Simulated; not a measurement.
## ZrCu5: projected DOS by orbital

```xyz
6
Lattice="0.0000 3.4350 3.4350 3.4350 0.0000 3.4350 3.4350 3.4350 0.0000" Properties=species:S:1:pos:R:3 pbc="T T T"
Zr    0.0000    0.0000    0.0000
Cu    5.1525    5.1525    5.1525
Cu    4.2938    2.5762    4.2938
Cu    4.2938    4.2938    2.5762
Cu    2.5762    2.5762    2.5762
Cu    2.5762    4.2938    4.2938
```

Atoms are numbered in the order listed.

The cell is COD entry 1524372, as deposited and not checked against the literature; nothing was relaxed. Its inner coordinates are ideal values, not refined ones.

Spin polarisation is left out, and whether a magnetic state lies lower isn't shown here.

All numbers below come from an electronic-structure code, DFT, PBE, all-electron LAPW, scalar-relativistic.

Settings: a Γ-centred 7×7×7 k mesh, Fermi–Dirac smearing of 0.05 eV, basis error target 1 meV/atom, no spin polarisation.

States per eV for one atom of each kind, in 0.4 eV bins named by their centres, from the Fermi level, projected on a minimal set of Löwdin-orthogonalised atomic shells; orbitals are real harmonics on the Cartesian axes, equal curves share a column, and empty bins are left out, as is all above 7.0 eV, near the top of the computed bands.

Zr1 4d:

```
# E all dz2=dx2-y2 dxz=dyz=dxy
-7.5 0.01 0.00 0.00
-7.1 0.03 0.01 0.01
-6.7 0.06 0.02 0.01
-6.3 0.09 0.03 0.01
-5.9 0.07 0.01 0.02
-5.5 0.39 0.06 0.09
-5.1 0.51 0.07 0.12
-4.7 0.54 0.11 0.11
-4.3 0.41 0.11 0.06
-3.9 0.45 0.11 0.08
-3.5 0.84 0.17 0.17
-3.1 0.43 0.11 0.07
-2.7 0.45 0.08 0.10
-2.3 0.43 0.08 0.09
-1.9 0.63 0.08 0.16
-1.5 0.37 0.09 0.06
-1.1 0.44 0.09 0.09
-0.7 1.11 0.25 0.20
-0.3 0.71 0.15 0.13
0.1 1.22 0.22 0.26
0.5 0.57 0.21 0.05
0.9 2.01 0.53 0.32
1.3 4.07 0.71 0.88
1.7 1.91 0.20 0.50
2.1 1.85 0.42 0.34
2.5 1.04 0.17 0.23
2.9 0.94 0.20 0.18
3.3 0.56 0.17 0.07
3.7 0.09 0.02 0.02
4.1 0.01 0.00 0.00
4.5 0.08 0.01 0.02
4.9 0.28 0.01 0.09
5.3 0.27 0.01 0.08
5.7 0.19 0.02 0.05
6.1 0.20 0.07 0.02
6.5 0.39 0.11 0.06
```

Cu2 3d:

```
# E all dz2=dx2-y2 dxz=dyz=dxy
-7.1 0.01 0.00 0.00
-6.7 0.02 0.00 0.00
-6.3 0.03 0.00 0.01
-5.9 0.02 0.00 0.00
-5.5 0.13 0.04 0.02
-5.1 0.18 0.05 0.03
-4.7 0.57 0.10 0.12
-4.3 0.66 0.13 0.13
-3.9 1.24 0.36 0.17
-3.5 3.56 0.72 0.71
-3.1 3.96 0.78 0.80
-2.7 4.91 0.55 1.27
-2.3 7.50 1.61 1.43
-1.9 1.07 0.41 0.09
-1.5 0.18 0.04 0.03
-1.1 0.08 0.02 0.02
-0.7 0.09 0.03 0.01
-0.3 0.05 0.02 0.01
0.1 0.09 0.03 0.01
0.5 0.06 0.03 0.00
0.9 0.13 0.04 0.02
1.3 0.17 0.02 0.04
1.7 0.06 0.00 0.02
2.1 0.07 0.01 0.02
2.5 0.04 0.00 0.01
2.9 0.04 0.00 0.01
3.3 0.02 0.00 0.01
3.7 0.01 0.00 0.00
6.5 0.01 0.00 0.00
```

Cu3 3d:

```
# E all dz2=dx2-y2 dxz=dyz=dxy
-7.5 0.01 0.00 0.00
-7.1 0.02 0.00 0.01
-6.7 0.04 0.00 0.01
-6.3 0.03 0.00 0.01
-5.9 0.02 0.00 0.01
-5.5 0.21 0.03 0.05
-5.1 0.58 0.10 0.13
-4.7 1.34 0.37 0.20
-4.3 1.84 0.40 0.34
-3.9 4.05 0.61 0.94
-3.5 3.63 0.75 0.71
-3.1 2.27 0.39 0.49
-2.7 3.64 0.79 0.68
-2.3 4.07 0.95 0.72
-1.9 1.55 0.29 0.32
-1.5 0.35 0.05 0.08
-1.1 0.14 0.02 0.03
-0.7 0.27 0.05 0.06
-0.3 0.15 0.02 0.03
0.1 0.16 0.03 0.04
0.5 0.03 0.00 0.01
0.9 0.10 0.02 0.02
1.3 0.16 0.04 0.03
1.7 0.06 0.02 0.01
2.1 0.07 0.01 0.01
2.5 0.03 0.00 0.01
2.9 0.03 0.00 0.01
3.3 0.02 0.00 0.01
4.9 0.01 0.00 0.00
5.3 0.01 0.00 0.00
6.5 0.01 0.00 0.00
```

Zr1 5s:

```
# E all
-8.7 0.02
-8.3 0.06
-7.9 0.08
-7.5 0.09
-7.1 0.09
-6.7 0.08
-6.3 0.04
-5.9 0.06
-5.5 0.15
-5.1 0.12
-4.7 0.32
-4.3 0.21
-3.9 0.06
-3.5 0.11
-3.1 0.05
-2.7 0.03
-2.3 0.02
-1.9 0.02
-1.5 0.03
-1.1 0.11
-0.7 0.32
-0.3 0.12
0.1 0.32
0.5 0.01
0.9 0.12
1.3 0.40
1.7 0.03
2.1 0.11
2.5 0.06
2.9 0.07
3.3 0.07
3.7 0.02
4.9 0.01
5.3 0.01
5.7 0.02
6.1 0.02
6.5 0.06
```

Cu2 4s:

```
# E all
-8.7 0.01
-8.3 0.04
-7.9 0.05
-7.5 0.07
-7.1 0.08
-6.7 0.07
-6.3 0.03
-5.9 0.11
-5.5 0.35
-5.1 0.56
-4.7 0.06
-4.3 0.06
-3.9 0.04
-3.5 0.10
-3.1 0.03
-2.7 0.04
-2.3 0.08
-1.9 0.33
-1.5 0.14
-1.1 0.05
-0.7 0.05
-0.3 0.02
0.1 0.06
1.3 0.03
1.7 0.06
2.1 0.15
2.5 0.05
2.9 0.09
3.3 0.05
3.7 0.02
4.1 0.12
4.5 0.28
4.9 0.36
5.3 0.28
5.7 0.20
6.1 0.07
6.5 0.25
```

Cu3 4s:

```
# E all
-8.7 0.02
-8.3 0.06
-7.9 0.08
-7.5 0.11
-7.1 0.17
-6.7 0.22
-6.3 0.17
-5.9 0.06
-5.5 0.29
-5.1 0.15
-4.7 0.15
-4.3 0.13
-3.9 0.08
-3.5 0.14
-3.1 0.10
-2.7 0.06
-2.3 0.09
-1.9 0.09
-1.5 0.06
-1.1 0.05
-0.7 0.11
-0.3 0.10
0.1 0.13
0.5 0.01
0.9 0.04
1.3 0.07
1.7 0.07
2.1 0.14
2.5 0.11
2.9 0.11
3.3 0.08
3.7 0.02
4.1 0.01
4.5 0.03
4.9 0.05
5.3 0.06
5.7 0.05
6.1 0.08
6.5 0.24
```

Run time: the run behind this (6 atoms in its input) took 68 s of wall time on 2 threads (processor not recorded). The program was a development build.
